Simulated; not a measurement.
## Does relaxation matter for the field gradients of TaAg₇S₆?

Start: an entry of the Crystallography Open Database (COD; perhaps a calculated or model structure), atoms as given.

Space group Pc (No. 7); a = 7.4530, b = 7.4026, c = 12.9016 Å, β = 125.22°.

```
site  Wyckoff  site symmetry       x       y       z
  Ta       2a              1  0.0000  0.7460  0.5000
 Ag3       2a              1  0.4820  0.9260  0.1910
 Ag5       2a              1  0.8530  0.6470  0.1520
 Ag7       2a              1  0.0750  0.7090  0.0290
 Ag9       2a              1  0.4740  0.5110  0.2650
Ag11       2a              1  0.6970  0.9740  0.9900
Ag13       2a              1  0.3770  0.5670  0.4500
Ag15       2a              1  0.2110  0.8810  0.7920
 S17       2a              1  0.3770  0.7500  0.6340
 S19       2a              1  0.9060  0.0020  0.3660
 S21       2a              1  0.2400  0.7600  0.2700
 S23       2a              1  0.8670  0.5030  0.3470
 S25       2a              1  0.4700  0.7400  0.0100
 S27       2a              1  0.8170  0.7500  0.6010
```

One atom of each set is listed.

Level of theory: DFT, PBE, plane waves and PAW, scalar-relativistic, 420 eV cutoff, Γ-centred 5×4×3 k-points, Fermi–Dirac smearing 0.02 eV.

The largest force at the start is 1.5 eV/Å. Relaxing the ions at fixed cell moves them by 0.489 Å at most (atom 16, Ag) and 0.261 Å rms.

```
site  moved (Å)                                        first shell before                                            first shell after  V_zz before (10²¹ V/m²)  η before
  Ta      0.044                                        4 S at 2.30–2.42 Å                                           4 S at 2.30–2.32 Å                    13.20      0.81
 Ag3      0.290                   4 S at 2.50–2.81 Å; also 1 Ag at 2.97 Å                                           4 S at 2.57–2.64 Å                    -3.01      0.07
 Ag5      0.259              4 S at 2.44–2.99 Å; also 2 Ag at 2.91–2.96 Å                      4 S at 2.53–2.71 Å; also 1 Ag at 2.89 Å                    -9.27      0.66
 Ag7      0.129              4 S at 2.49–3.10 Å; also 4 Ag at 2.91–3.23 Å  3 S at 2.49–2.64 Å; also 4 Ag at 2.89–3.05 Å, 1 S at 3.19 Å                    -6.56      0.50
 Ag9      0.326                                        3 S at 2.39–2.56 Å                 3 S at 2.48–2.64 Å; also 2 Ag at 2.85–2.93 Å                    11.09      0.29
Ag11      0.107              3 S at 2.36–2.81 Å; also 2 Ag at 2.96–3.07 Å                                           3 S at 2.46–2.57 Å                    -9.50      0.57
Ag15      0.489              5 S at 2.54–3.09 Å; also 2 Ag at 3.07–3.29 Å           2 S at 2.50 Å, angle 130°; also 2 S at 2.98–3.03 Å                     7.40      0.45
 S19      0.176                       1 Ta at 2.38 Å, 4 Ag at 2.68–3.05 Å                          1 Ta at 2.31 Å, 3 Ag at 2.56–2.64 Å                    -3.24      0.44
 S21      0.082                                       6 Ag at 2.40–2.81 Å                                          6 Ag at 2.51–2.98 Å                     1.97      0.67
 S23      0.183  1 Ta at 2.42 Å, 3 Ag at 2.48–2.68 Å; also 1 Ag at 3.26 Å     1 Ta at 2.30 Å, 3 Ag at 2.49–2.71 Å; also 1 Ag at 3.31 Å                     3.98      0.85
 S25      0.296                                       5 Ag at 2.37–2.67 Å                                          5 Ag at 2.46–2.64 Å                    -1.82      0.80
 S27      0.319       1 Ag at 2.36 Å, 1 Ta at 2.37 Å; also 1 Ag at 2.70 Å                          1 Ta at 2.32 Å, 3 Ag at 2.50–2.68 Å                    -5.00      0.45
```

(1) What are V_zz and η after the relaxation?

Answers

(1) 

| site | V_zz after | η after | change of V_zz |
| --- | --- | --- | --- |
| Ta | 10.54 | 0.73 | -2.66 |
| Ag3 | 3.50 | 0.79 | – |
| Ag5 | 5.78 | 0.96 | – |
| Ag7 | 6.77 | 1.00 | – |
| Ag9 | 8.64 | 0.97 | -2.45 |
| Ag11 | -7.93 | 1.00 | +1.57 |
| Ag15 | -8.82 | 0.49 | – |
| S19 | -4.97 | 0.42 | -1.73 |
| S21 | -2.42 | 0.94 | – |
| S23 | -4.72 | 0.98 | – |
| S25 | 2.90 | 0.47 | – |
| S27 | -5.60 | 0.14 | -0.60 |

The largest change of V_zz along a kept axis is on Ta, from 13.20 to 10.54. In per cent, |V_zz| changes by -20 on Ta, -22 to -17 on Ag, +12 to +53 on S (all sites that start above 0.5, bar those whose gradient vanishes or changes sign or whose main axis turns by over 40°). Where |V_zz| stays above 0.1 and the axes keep their order, η moves most on Ag9, from 0.29 to 0.97. On Ag5, Ag15, Ag7, S23, Ag3, S21, S25 the largest principal value lies along another axis in the second run, so the two V_zz can't be compared directly. The table leaves out 2 of the 14 sites, with |V_zz| up to 12.32; their tensors move by 2.62 at most along any direction. The statements above cover all sites.

Without spin–orbit coupling the gradients at and beside Ta can be off by some per cent, at some sites by more. With these PAW files V_zz is typically within 2 to 3 % of all-electron values, but misses above 10 % occur on Ta.
Before: With a gap of 0.5 eV on this mesh, the gradients can still move by some per cent as the k-mesh gets denser.

Cost: of two timed runs behind this (inputs of 28 atoms), the shorter needed 2.7 min of wall time and the longer 14 min, on 4 threads of Arm Neoverse V2. Launch command: `dft run input.yaml --threads 4 --pin off --max-ram 8192MiB --backend cpu --events-out ev --progress --plain --runs-dir out`. The hosts were shared, so the times are rough. The program was a development build.
